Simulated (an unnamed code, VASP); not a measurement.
**Co in VASP and in the unnamed code**

Contents of INCAR:

```
ALGO     = Fast           # electronic algorithm
EDIFF    = 1E-6           # SCF threshold, eV
ENCUT    = 520            # plane-wave cutoff, eV
GGA      = PE             # functional
ISIF     = 2              # what is computed and relaxed
ISMEAR   = -1             # smearing method
LASPH    = T              # aspherical terms in the spheres
LCHARG   = T              # write CHGCAR
LELF     = T              # ELF
LREAL    = F              # projectors in reciprocal space
LVHAR    = T            
LWAVE    = F              # write WAVECAR
NBANDS   = 26             # bands
NELM     = 100            # most SCF steps
PREC     = Accurate       # precision mode
SIGMA    = 0.05           # smearing width, eV
```

KPOINTS

```
k-points
0
Gamma
  12 12 4
```

File POSCAR:

```
Co
1.0
    2.4705617809      0.0000000000      0.0000000000
   -1.2352808905      2.1395692639      0.0000000000
    0.0000000000      0.0000000000      8.0882338000
Co
4
Direct
    0.6666666667      0.3333333333      0.7500000000
    0.0000000000      0.0000000000      0.5000000000
    0.3333333333      0.6666666667      0.2500000000
    0.0000000000      0.0000000000      0.0000000000
```

input.yaml

```yaml
crystal:
  lattice:
    - [2.4705617809, 0.0, 0.0]
    - [-1.2352808905, 2.1395692639, 0.0]
    - [0.0, 0.0, 8.0882338]
  atoms:
    - { symbol: Co, position: [0.6666666667, 0.3333333333, 0.75] }
    - { symbol: Co, position: [0.0, 0.0, 0.5] }
    - { symbol: Co, position: [0.3333333333, 0.6666666667, 0.25] }
    - { symbol: Co, position: [0.0, 0.0, 0.0] }
hamiltonian:
  xc: pbe
  pseudopotentials: { kind: paw }
kpoints:
  mp_grid: { grid: [12, 12, 4] }
scf:
  occupations: { method: fermi_dirac, width: 0.05 }
output:
  forces: true
  stress: true
  eigenvalues: true
```

Alike in both runs: task single point; functional PBE; k mesh 12 × 12 × 4; occupations fermi-dirac, width 0.05 eV; no spin polarisation.

|  | VASP | unnamed code |
| --- | --- | --- |
| version | VASP 6.6.1 | unnamed code |
| potentials or method | VASP PAW PBE potentials, release 64 (Co) | unnamed-code PAW |
| plane-wave cutoff (eV) | 520 | 420 |
| valence electrons in the cell | 36 | 68 |

The unnamed code gave:

| Property | Result |
| --- | --- |
| gap on the k mesh at the Fermi level (eV) | none |
| pressure (GPa) | -8.3 |
| largest component of the traceless stress (GPa) | 1.00 |

Problem. What did VASP give for the same quantities?

Solution. gap on the k mesh at the Fermi level (eV): none; pressure (GPa): -8.8; largest component of the traceless stress (GPa): 0.97.

A gap of «none» marks a metal or a gap that the smearing closes. The functional is the same, so the differences come from potentials, cutoffs and numerics. The two sets of potentials don't hold the same shells in valence.

Caveats: the run has no spin polarisation. Spin polarisation is off, so any magnetic state and its effect on volume and gap are missing.

Time and hardware:

- unnamed code: 3.2 s of wall time on 2 threads of an Arm Neoverse V1, started by `dft run input.yaml --threads 2 --pin off --max-ram 5632MiB --backend cpu --events-out ev --progress --plain --runs-dir out`.

Each run was timed once on a host shared with other jobs, which can slow it. A time includes anything else that the run computed. The unnamed code was a development build. These times show the scale of the cost.
